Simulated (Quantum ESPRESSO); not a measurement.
# HfSeS in Quantum ESPRESSO: convergence with k mesh

Crystal: HfSeS.

```xyz
3
Lattice="3.7020 0.0000 0.0000 -1.8510 3.2061 0.0000 0.0000 0.0000 6.2832" Properties=species:S:1:pos:R:3 pbc="T T T"
Hf    0.0000    0.0000    6.2085
Se    0.0000    2.1374    1.5236
S     1.8510    1.0687    4.8342
```

The cell comes from a database or a generator and needn't be the stable form of this composition.

* Program: Quantum ESPRESSO 7.5
* Task: single point
* Functional: PBE
* Potentials or basis: SG15 PBE 1.2
* Cutoff: 952 eV
* Density cutoff: 3810 eV
* k mesh: 1 × 1 × 1
* Occupations: fermi-dirac, width 0.1 eV
* Spin: no spin polarisation

These are the settings of the first run; the series varies k mesh, with any setting tied to it.

Hardware: 1 thread of Arm Neoverse V1 (shared host).

**Question.** The values tried are 1 × 1 × 1, 2 × 2 × 2, 4 × 4 × 2, 5 × 5 × 3, 6 × 6 × 4, 7 × 7 × 4, 8 × 8 × 5, 10 × 10 × 6, 11 × 11 × 7, loosest first. From which on does the energy stay within 1 meV/atom of the tightest run that finished?

**Answer.** From 8 × 8 × 5 on.

```csv
k mesh,"energy less the tightest run, at zero smearing (meV/atom)",pressure (GPa),largest force (eV/Å),gap on the mesh (eV),SCF cycles,CPU time (s),peak memory (GiB)
1 × 1 × 1,2892.31,21.14,3.896,1.171,12,3.8,0.09
2 × 2 × 2,437.20,5.67,0.156,0.517,12,12,0.09
4 × 4 × 2,34.99,2.32,0.286,0.709,12,25,0.11
5 × 5 × 3,13.41,2.07,0.309,0.804,12,37,0.12
6 × 6 × 4,5.38,1.95,0.325,0.743,12,75,0.14
7 × 7 × 4,2.28,1.90,0.334,0.783,12,85,0.14
8 × 8 × 5,0.96,1.87,0.338,0.771,12,120,0.17
10 × 10 × 6,0.13,1.86,0.341,0.753,12,210,0.23
11 × 11 × 7,0.00,1.85,0.342,0.767,12,290,0.28
```

Against the tightest run, the pressure stays within 0.1 GPa from 6 × 6 × 4 on; the largest force stays within 0.005 eV/Å from 8 × 8 × 5 on. Not settled before the last step: the gap on the mesh (to 0.01 eV). Meshes of other sizes hit other points, so gaps and Fermi surfaces needn't settle smoothly. The tightest run that finished is the yardstick and may itself not be fully converged.

Caveat, for the tightest run too: spin-orbit coupling is left out, which moves the levels of the heavy elements; an odd mesh through Γ misses points on the zone boundary, where band edges often lie; this functional lacks dispersion, which binds the layers, so the pressure and a relaxed spacing across them are unreliable.
